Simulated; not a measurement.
# GeS2: from bands to localised orbitals, part 3 of 4

Where do the localised orbitals of GeS2 sit, how far are they spread, and how do the settings change that? The runs, in order: PBE, anion s p, 4×4×4; PBE, anion s p, 6×6×6; PBE, anion p, 4×4×4; PBE, all s p, disentangled, 4×4×4; r2SCAN, anion s p, 4×4×4; r2SCAN, all s p, disentangled, 4×4×4; r2SCAN, anion p, 4×4×4 (level, trial orbitals, Wannier mesh).

Plane waves, PAW.

**5. PBE, all s p, disentangled, 4×4×4**

The input, input.yaml:

```yaml
crystal:
  lattice:
    - [-2.8414784784, 2.8414784784, 4.5035840219]
    - [2.8414784784, -2.8414784784, 4.5035840219]
    - [2.8414784784, 2.8414784784, -4.5035840219]
  atoms:
    - { symbol: Ge, position: [0.0, 0.0, 0.0] }
    - { symbol: Ge, position: [0.75, 0.25, 0.5] }
    - { symbol: S, position: [0.375, 0.3529674954, 0.4779674954] }
    - { symbol: S, position: [0.6470325046, 0.125, 0.0220325046] }
    - { symbol: S, position: [0.875, 0.8970325046, 0.5220325046] }
    - { symbol: S, position: [0.1029674954, 0.625, 0.9779674954] }
kpoints:
  mp_grid: { grid: [6, 6, 6] }
  band_path:
    path:
      - [[0.0, 0.0, 0.0], [9.52647861214e-18, -9.52647861214e-18, 0.5], [0.25, 0.25, 0.25], [-2.69082023326e-17, 0.5, 2.69082023326e-17], [0.0, 0.0, 0.0], [0.5, 0.5, -0.5], [0.3495204225724, 0.6504795774276, -0.3495204225724]]
      - [[-0.3495204225724, 0.3495204225724, 0.3495204225724], [0.0, 0.0, 0.0]]
      - [[9.52647861214e-18, -9.52647861214e-18, 0.5], [-0.1990408451449, 0.1990408451449, 0.5]]
      - [[0.5, 0.5, -0.1990408451449], [0.5, 0.5, -0.5]]
    npoints: 10
hamiltonian:
  xc: pbe
scf:
  occupations: { method: fixed }
  n_extra_bands: 24
output:
  forces: false
  stress: false
  eigenvalues: true
  wannier:
    kmesh: [4, 4, 4]
    projections:
      - { species: S, l: s, shell: 3 }
      - { species: S, l: p, shell: 3 }
      - { species: Ge, l: s, shell: 4 }
      - { species: Ge, l: p, shell: 4 }
    minimise: true
    write_hr: true
    conv_tol: 1.0e-08
    max_iter: 3000
    disentanglement: { window: [-22.06, 22.56], frozen_window: [-4.06, 8.06] }
```

Launch:

```console
$ dft run input.yaml --threads 2 --pin off --max-ram 20275MiB --backend cpu --events-out ev --progress --plain --runs-dir out
```

Standard output:

```text
scf.n_extra_bands = 24 over 26 filled bands (N_el = 52.0): the run solves 50 bands
Engine: dft, x86_64-unknown-linux-gnu
Pseudopotentials: kind: paw
Pseudopotential: Ge, paw, valence charge 14, recommended cutoff 420 eV (normal), Ge.paw
Pseudopotential: S, paw, valence charge 6, recommended cutoff 420 eV (normal), S.paw
Functional definition: PBE
  parameter kappa = 0.804
  parameter beta = 0.06672455060314922
  exchange = pbe_x(kappa = kappa, mu = beta*pi^2/3)
  correlation = pbe_c(beta = beta)
Crystal: 6 atoms, lattice volume = 145.448 Å³
Basis set: ecut = 420 eV, 2855 PW (Γ)
Bands: 50, of which v1, the nominal top of the filled ones, is band 26 counted from 1 (25 counted from 0)
Symmetry: 8 space group operations
Space group: I-42d (ITA 122), of the structure as read, at distance tolerance 5.3e-5 Å
k-points: 30 of 216 (time reversal used)
Non-local potential: Ge, projectors of the file, l = 0: 2, l = 1: 2, l = 2: 3, l = 3: 1
Non-local potential: S, projectors of the file, l = 0: 2, l = 1: 2, l = 2: 2
PAW form: soft (Blöchl's): semilocal exchange-correlation on the pseudo side does not see the compensation charge
PAW one-centre angular grid: Ge, 590 points (default); XC on 64 Gauss nodes
PAW one-centre angular grid: S, 110 points (default); XC on 64 Gauss nodes
Initial density: superposition of atomic densities (neutral atoms: chi_scale 0, normalization atom), corrected by the library's trained network
Initial wavefunctions: pseudopotential atomic-orbital guess
Functional: x = pbe(κ = 0.804, μ = 0.2195149727645171), c = pbe(β = 0.06672455060314922)
SCF iter   1: F=—  HF=-12200.074551 eV  |F-HF|=—  |Δ(HF+E_count)|=         —  Δρ=1.11e-3  dr2=1.25e-3  ethr=1.77e-3  ⟨swp⟩=5.0  Hψ=5250  notcnv=0  defer=660
preconditioner: auto → Resta (q_TF=auto, 2.298 Å⁻¹)  ε∞=2.5  [insulator: Δε(μ)=2.623 eV  Ē_g=14.395 eV  n_scr=26 (ndim 8)  ℏωp=17.4 eV  f_vac=0.055  ε∞_Penn≈2.5]
SCF iter   2: F=—  HF=-12200.072929 eV  |F-HF|=—  |Δ(HF+E_count)|=   1.62e-3  Δρ=7.15e-4  dr2=4.42e-4  ethr=2.41e-6  ⟨swp⟩=2.2  Hψ=2588  notcnv=0  defer=660
SCF iter   3: F=—  HF=-12200.073037 eV  |F-HF|=—  |Δ(HF+E_count)|=   1.07e-4  Δρ=2.67e-4  dr2=6.21e-5  ethr=8.50e-7  ⟨swp⟩=2.0  Hψ=1786  notcnv=0  defer=660
SCF iter   4: F=—  HF=-12200.073196 eV  |F-HF|=—  |Δ(HF+E_count)|=   1.59e-4  Δρ=9.12e-5  dr2=8.86e-6  ethr=1.19e-7  ⟨swp⟩=2.0  Hψ=1469  notcnv=0  defer=617
SCF iter   5: F=—  HF=-12200.073197 eV  |F-HF|=—  |Δ(HF+E_count)|=   9.94e-7  Δρ=2.27e-5  dr2=1.11e-6  ethr=1.70e-8  ⟨swp⟩=2.0  Hψ=1767  notcnv=0  defer=654
SCF iter   6: F=-12200.073198 eV  HF=-12200.073198 eV  |F-HF|=9.27e-8  |Δ(HF+E_count)|=   6.41e-7  Δρ=5.48e-6  dr2=4.01e-8  ethr=1.92e-10  ⟨swp⟩=11.7  Hψ=9197  notcnv=0
SCF 1 converged in 6 iterations: F = -12200.073198 eV  dr2 = 4.01e-8
NSCF: frozen V_eff on 94 k-points
NSCF: frozen V_eff on 16 k-points
the Wannier pass solved 16 of the 64 points of its mesh, and has the states at the others by symmetry: states obtained by the crystal's operations at points that were solved too leave a residual of 3.34e-13 eV (read by the count's bands and the next), within 8.33e-6 eV
NSCF: frozen V_eff on 16 k-points
the Wannier pass solved 16 of the 64 points of its mesh, and has the states at the others by symmetry: states obtained by the crystal's operations at points that were solved too leave a residual of 3.84e-13 eV (read by the count's bands and the next), within 8.33e-6 eV
SCF converged after 6 iterations
Free energy (F): -12200.073198 eV
Harris-Foulkes:  -12200.073198 eV  (|F-HF|=9.27e-8)
Internal energy: -12200.073198 eV  (E = F + TS)
E sigma→0 (E₀):  -12200.073198 eV
Fermi energy:    3.940058 eV
--- Per-component energies (eV) ---
  E_band       = -449.413009
  E_kinetic    = 647.145569
  E_local      = -6683.958527  (includes V_loc(G=0)·N_el)
  E_nonlocal   = 956.944834
  E_hartree    = 2879.553521
  E_xc         = -537.255237
  E_vxc        = -475.855835  (∫ρ·V_xc dr)
  E_paw        = -6445.379922  (= ΣΔE_a)
  E_vpaw       = -652.799959  (= ΣTr[D̂ρ^β])
  E_aug_tail   = 0.000609  (compensation charges beyond the density's cutoff)
  E_ewald      = -3017.124045
  E_smearing   = -0.000000  (= −TS)
  E_closure    = -0.000000  (closes the sum)
  Σ components = -12200.073198   (vs F -12200.073198, Δ=0.00e0)
--- Band table (eV; the first three rows and the last of 30) ---
  k-point 0: bands = ["-20.4441", "-20.4298", "-20.4298", "-20.4252", "-20.4086", "-20.4086", "-20.3806", "-20.3804", "-20.3734", "-20.3708", "-10.1812", "-7.7881", "-7.7881", "-7.3317", "-5.0324", "-0.9966", "-0.6505", "-0.6505", "0.2701", "0.8503", "2.3844", "2.4280", "2.4280", "3.5945", "3.5945", "3.9401", "6.6568", "7.2749", "7.3528", "9.2743", "9.2743", "9.9876", "11.4636", "11.4636", "11.5064", "12.4866", "12.9610", "13.2420", "13.8763", "14.3493", "14.3493", "15.4573", "16.1271", "16.1271", "16.7636", "17.4703", "17.4703", "18.0431", "18.0830", "18.2132"]
  k-point 1: bands = ["-20.4435", "-20.4317", "-20.4283", "-20.4236", "-20.4100", "-20.4099", "-20.3801", "-20.3793", "-20.3739", "-20.3711", "-10.0506", "-8.0374", "-7.8224", "-7.4082", "-4.7448", "-1.6761", "-0.5086", "0.0165", "0.4856", "0.7525", "2.4435", "2.4586", "2.5907", "3.1917", "3.5155", "3.6840", "7.0046", "7.3240", "7.8167", "9.0713", "9.4087", "10.0038", "10.8830", "10.9941", "12.0673", "12.5489", "12.9802", "12.9804", "13.6004", "14.0777", "14.5267", "14.7644", "15.4818", "16.2441", "16.5985", "16.7809", "17.0672", "17.2140", "17.7639", "18.4521"]
  k-point 2: bands = ["-20.4417", "-20.4351", "-20.4244", "-20.4207", "-20.4135", "-20.4130", "-20.3787", "-20.3768", "-20.3752", "-20.3722", "-9.6835", "-8.5654", "-7.8620", "-7.6109", "-4.0883", "-2.4857", "-0.0862", "0.4101", "0.5865", "1.0931", "1.9056", "2.4929", "3.0267", "3.2001", "3.4800", "3.5230", "6.9684", "7.1353", "8.3020", "8.9872", "9.3376", "9.7709", "10.0683", "11.3450", "11.7777", "12.4301", "12.7893", "13.0847", "13.6972", "13.9503", "14.4587", "14.7000", "15.0076", "15.6019", "16.2132", "16.4312", "16.8626", "17.3017", "17.8649", "18.3540"]
  k-point 29: bands = ["-20.4346", "-20.4346", "-20.4322", "-20.4322", "-20.4059", "-20.4059", "-20.3792", "-20.3792", "-20.3736", "-20.3736", "-9.1449", "-9.1449", "-7.8779", "-7.8779", "-3.0629", "-3.0629", "0.1583", "0.1583", "1.8522", "1.8522", "2.0340", "2.0340", "2.1957", "2.1957", "3.6446", "3.6446", "6.5620", "6.5620", "7.6327", "7.6327", "9.3588", "9.3588", "11.3976", "11.3976", "11.5858", "11.5858", "13.3572", "13.3572", "14.7009", "14.7009", "15.2677", "15.2677", "16.1609", "16.1609", "17.0560", "17.0560", "17.2360", "17.2360", "17.4096", "17.4096"]
Wannier search: line search 1 of at most 3000: gauge-dependent spread (as the search counts it) 12.7714489 Å², largest recent change 3.2e0 Å² and fall left 1.1e-2 Å² against conv_tol 1.0e-8 Å², 0 stops escaped
```

Wall time 30 s (2 threads of AMD EPYC 7R13 (Zen 3), shared host); peak memory 0.81 GiB.

wannier.win, as written (k points left out):

```
! dft wannier90 interface
! projections by site (counted from 0) and shell: 2 3S, 3 3S, 4 3S, 5 3S, 2 3P, 3 3P, 4 3P, 5 3P, 0 4S, 1 4S, 0 4P, 1 4P
! states of the run's bands (counted from 1): 11-62
num_bands = 52
num_wann  = 24
num_iter  = 2000
conv_tol = 1e-8
conv_window = 5
dis_win_min = -22.06
dis_win_max = 22.56
dis_froz_min = -4.06
dis_froz_max = 8.06
dis_num_iter = 10000
guiding_centres = true
ws_search_size = 2 2 3
write_hr = true

begin unit_cell_cart
Ang
  -2.8414784784  2.8414784784  4.5035840219
  2.8414784784  -2.8414784784  4.5035840219
  2.8414784784  2.8414784784  -4.5035840219
end unit_cell_cart

begin atoms_frac
Ge  0.0  0.0  0.0
Ge  0.75  0.25  0.5
S  0.375  0.3529674954  0.4779674954
S  0.6470325046  0.125  0.0220325046
S  0.875  0.8970325046  0.5220325046
S  0.1029674954  0.625  0.9779674954
end atoms_frac

mp_grid = 4 4 4
```

The windows are typed on the program's own energy scale, on which the last band filled by count tops at 3.94 eV.

The head of wannier.spreads.toml:

```toml
omega_i_ang2 = 26.3198914724436
omega_d_ang2 = 0.0034896581624601695
omega_od_ang2 = 4.529440623816323
omega_total_ang2 = 30.852821754422386
least_projectability = 0.7839938695472292
b_vectors_match_mmn = true
n_iter = 38
converged = true
rejected_fitted_steps = 2
dis_converged = true
dis_n_iter = 217
dis_n_moved = 0
dis_level_miss = 0.006300529899839669
```

The functions (centres in Å, on-site energies from the top of the filled bands):

| n | x | y | z | spread (Å²) | on-site (eV) | nearest atoms | distance (Å) |
| --- | --- | --- | --- | --- | --- | --- | --- |
| 1 | 1.004 | 1.134 | 1.445 | 1.135 | -3.346 | S3 | 0.52 |
| 2 | -1.134 | 1.837 | 3.697 | 1.135 | -3.346 | S4 | 0.52 |
| 3 | 1.837 | 1.708 | 5.949 | 1.135 | -3.346 | S5 | 0.52 |
| 4 | 4.549 | 1.004 | -1.445 | 1.135 | -3.346 | S6 | 0.52 |
| 5 | 1.004 | 1.708 | 0.807 | 1.135 | -3.346 | S3 | 0.52 |
| 6 | 1.614 | 1.736 | 1.413 | 1.209 | -2.354 | S3 | 0.53 |
| 7 | 1.614 | 1.106 | 0.839 | 1.209 | -2.354 | S3 | 0.53 |
| 8 | -1.708 | 1.837 | 3.058 | 1.135 | -3.346 | S4 | 0.52 |
| 9 | -1.736 | 1.227 | 3.665 | 1.209 | -2.354 | S4 | 0.53 |
| 10 | -1.106 | 1.227 | 3.090 | 1.209 | -2.354 | S4 | 0.53 |
| 11 | 1.837 | 1.134 | 5.310 | 1.135 | -3.346 | S5 | 0.52 |
| 12 | 1.227 | 1.736 | 5.342 | 1.209 | -2.354 | S5 | 0.53 |
| 13 | 1.227 | 1.106 | 5.917 | 1.209 | -2.354 | S5 | 0.53 |
| 14 | 3.975 | 1.004 | -0.807 | 1.135 | -3.346 | S6 | 0.52 |
| 15 | 3.947 | 1.614 | -1.413 | 1.209 | -2.354 | S6 | 0.53 |
| 16 | 4.577 | 1.614 | -0.839 | 1.209 | -2.354 | S6 | 0.53 |
| 17 | -0.419 | 0.432 | 0.434 | 1.513 | 0.754 | Ge1 | 0.74 |
| 18 | 0.432 | 2.423 | 2.686 | 1.513 | 0.754 | Ge2 | 0.74 |
| 19 | 0.432 | 0.419 | -0.434 | 1.513 | 0.754 | Ge1 | 0.74 |
| 20 | -0.432 | -0.419 | -0.434 | 1.513 | 0.754 | Ge1 | 0.74 |
| 21 | 0.419 | -0.432 | 0.434 | 1.513 | 0.754 | Ge1 | 0.74 |
| 22 | -0.419 | 2.409 | 1.818 | 1.513 | 0.754 | Ge2 | 0.74 |
| 23 | -0.432 | 3.260 | 2.686 | 1.513 | 0.754 | Ge2 | 0.74 |
| 24 | 0.419 | 3.273 | 1.818 | 1.513 | 0.754 | Ge2 | 0.74 |

The largest hoppings ⟨m, 0|H|n, R⟩, one of each Hermitian pair (moduli):

| m | n | R | distance (Å) | |t| (eV) |
| --- | --- | --- | --- | --- |
| 1 | 5 | 0 0 0 | 0.86 | 2.944 |
| 2 | 8 | 0 0 0 | 0.86 | 2.944 |
| 4 | 14 | 0 0 0 | 0.86 | 2.944 |
| 3 | 11 | 0 0 0 | 0.86 | 2.944 |
| 14 | 15 | 0 0 0 | 0.86 | 2.573 |
| 11 | 13 | 0 0 0 | 0.86 | 2.573 |
| 8 | 9 | 0 0 0 | 0.86 | 2.573 |
| 1 | 7 | 0 0 0 | 0.86 | 2.573 |
| 3 | 12 | 0 0 0 | 0.86 | 2.573 |
| 2 | 10 | 0 0 0 | 0.86 | 2.573 |
| 5 | 6 | 0 0 0 | 0.86 | 2.573 |
| 4 | 16 | 0 0 0 | 0.86 | 2.573 |
| 11 | 12 | 0 0 0 | 0.86 | 2.491 |
| 14 | 16 | 0 0 0 | 0.86 | 2.491 |

Interpolated bands at the corners of the path, eV from the top of the filled bands (the lowest 16 left out):

| point | e17 | e18 | e19 | e20 | e21 | e22 | e23 | e24 |
| --- | --- | --- | --- | --- | --- | --- | --- | --- |
| Γ | 2.72 | 3.33 | 3.41 | 5.62 | 5.62 | 6.59 | 8.82 | 8.82 |
| X | 2.82 | 2.82 | 5.09 | 5.09 | 6.05 | 6.05 | 7.57 | 7.57 |
| P | 2.91 | 2.91 | 4.89 | 4.89 | 6.80 | 6.80 | 6.88 | 6.88 |
| N | 3.10 | 3.24 | 4.73 | 4.98 | 6.49 | 6.65 | 6.85 | 8.20 |
| Γ | 2.72 | 3.33 | 3.41 | 5.62 | 5.62 | 6.59 | 8.82 | 8.82 |
| M | 2.62 | 2.62 | 3.69 | 3.69 | 5.93 | 5.93 | 8.17 | 8.17 |
| S | 2.69 | 3.08 | 3.68 | 5.11 | 5.83 | 5.97 | 7.54 | 8.30 |
| S_0 | 2.69 | 3.08 | 3.68 | 5.11 | 5.83 | 5.97 | 7.54 | 8.30 |
| Γ | 2.72 | 3.33 | 3.41 | 5.62 | 5.62 | 6.59 | 8.82 | 8.82 |
| X | 2.82 | 2.82 | 5.09 | 5.09 | 6.05 | 6.05 | 7.57 | 7.57 |
| R | 2.90 | 2.90 | 4.84 | 4.84 | 5.77 | 5.77 | 7.76 | 7.76 |
| G | 2.90 | 2.90 | 4.84 | 4.84 | 5.77 | 5.77 | 7.76 | 7.76 |
| M | 2.62 | 2.62 | 3.69 | 3.69 | 5.93 | 5.93 | 8.17 | 8.17 |

Along the path each interpolated band stays within 0.36, 0.17, 0.15, 0.15, 0.02, 0.01, 0.01, 0.01, 0.01, 0.01, 0.02, 0.01 and so on, 0.94 at most for the rest, eV of the nearest computed level, from the lowest band up; bands outside the frozen window needn't match, and between the mesh's points a coarse mesh lets the others stray too.

**6. r2SCAN, anion s p, 4×4×4**

Edit input.yaml of step 5 so:

```diff
@@ -22,6 +22,6 @@
 hamiltonian:
-  xc: pbe
+  xc: r2scan
 scf:
   occupations: { method: fixed }
-  n_extra_bands: 24
+  n_extra_bands: 6
 output:
@@ -32,7 +32,3 @@
     kmesh: [4, 4, 4]
-    projections:
-      - { species: S, l: s, shell: 3 }
-      - { species: S, l: p, shell: 3 }
-      - { species: Ge, l: s, shell: 4 }
-      - { species: Ge, l: p, shell: 4 }
+    projections: [{ species: S, l: s, shell: 3 }, { species: S, l: p, shell: 3 }]
     minimise: true
@@ -41,2 +37 @@
     max_iter: 3000
-    disentanglement: { window: [-22.06, 22.56], frozen_window: [-4.06, 8.06] }
```

Launch:

```console
$ dft run input.yaml --threads 2 --pin off --max-ram 20275MiB --backend cpu --events-out ev --progress --plain --runs-dir out
```

Standard output, cut to the lines that bear on the results:

```text
scf.n_extra_bands = 6 over 26 filled bands (N_el = 52.0): the run solves 32 bands
[...]
[... 1 set-up line as earlier in the session ...]
Pseudopotential: Ge, paw, valence charge 14, recommended cutoff 500 eV (meta_gga), Ge.paw
Pseudopotential: S, paw, valence charge 6, recommended cutoff 500 eV (meta_gga), S.paw
Functional definition: r2SCAN
[...]
Crystal: 6 atoms, lattice volume = 145.448 Å³
[...]
SCF converged after 7 iterations
Free energy (F): -12231.445605 eV
[...]
E sigma→0 (E₀):  -12231.445605 eV
Fermi energy:    3.643184 eV
[...]
--- Band table (eV; the first three rows and the last of 30) ---
[...]
Wannier search: line search 1 of at most 3000: gauge-dependent spread (as the search counts it) 8.4706189 Å², largest recent change 1.6e0 Å² and fall left 5.9e-2 Å² against conv_tol 1.0e-8 Å², 0 stops escaped
```

It took 19 s on 2 threads of AMD EPYC 7R13 (Zen 3), shared host; peak memory 0.99 GiB.

wannier.win names the bands that the functions span: 11-26 (counted from 1; 26 are filled).

The head of wannier.spreads.toml:

```toml
omega_i_ang2 = 19.493393868717988
omega_d_ang2 = 0.0034060745079761852
omega_od_ang2 = 2.8293723907162485
omega_total_ang2 = 22.32617233394221
least_projectability = 0.655386750787386
b_vectors_match_mmn = true
n_iter = 31
converged = true
rejected_fitted_steps = 1
```

The functions (centres in Å, on-site energies from the top of the filled bands):

| n | x | y | z | spread (Å²) | on-site (eV) | nearest atoms | distance (Å) |
| --- | --- | --- | --- | --- | --- | --- | --- |
| 1 | 1.430 | 1.660 | 0.799 | 1.413 | -4.178 | S3 | 0.43 |
| 2 | -1.181 | 1.411 | 3.705 | 1.413 | -4.178 | S4 | 0.43 |
| 3 | 1.411 | 1.660 | 5.956 | 1.413 | -4.178 | S5 | 0.43 |
| 4 | 4.502 | 1.430 | -1.453 | 1.413 | -4.178 | S6 | 0.43 |
| 5 | 1.430 | 1.181 | 1.453 | 1.413 | -4.178 | S3 | 0.43 |
| 6 | 0.705 | 1.967 | 1.542 | 1.378 | -6.653 | S3 | 0.91 |
| 7 | 0.705 | 0.874 | 0.709 | 1.378 | -6.653 | S3 | 0.91 |
| 8 | -1.660 | 1.411 | 3.051 | 1.413 | -4.178 | S4 | 0.43 |
| 9 | -1.967 | 2.136 | 3.794 | 1.378 | -6.653 | S4 | 0.91 |
| 10 | -0.874 | 2.136 | 2.961 | 1.378 | -6.653 | S4 | 0.91 |
| 11 | 1.411 | 1.181 | 5.302 | 1.413 | -4.178 | S5 | 0.43 |
| 12 | 2.136 | 0.874 | 6.046 | 1.378 | -6.653 | S5 | 0.91 |
| 13 | 2.136 | 1.967 | 5.213 | 1.378 | -6.653 | S5 | 0.91 |
| 14 | 4.023 | 1.430 | -0.799 | 1.413 | -4.178 | S6 | 0.43 |
| 15 | 3.716 | 0.705 | -1.542 | 1.378 | -6.653 | S6 | 0.91 |
| 16 | 4.809 | 0.705 | -0.709 | 1.378 | -6.653 | S6 | 0.91 |

Along the path each interpolated band stays within 0.00, 0.00, 0.00, 0.00, 0.00, 0.00, 0.00, 0.00, 0.00, 0.00, 0.01, 0.01 and so on, 0.01 at most for the rest, eV of the nearest computed level, from the lowest band up.

(Continued in part 4 of 4.)
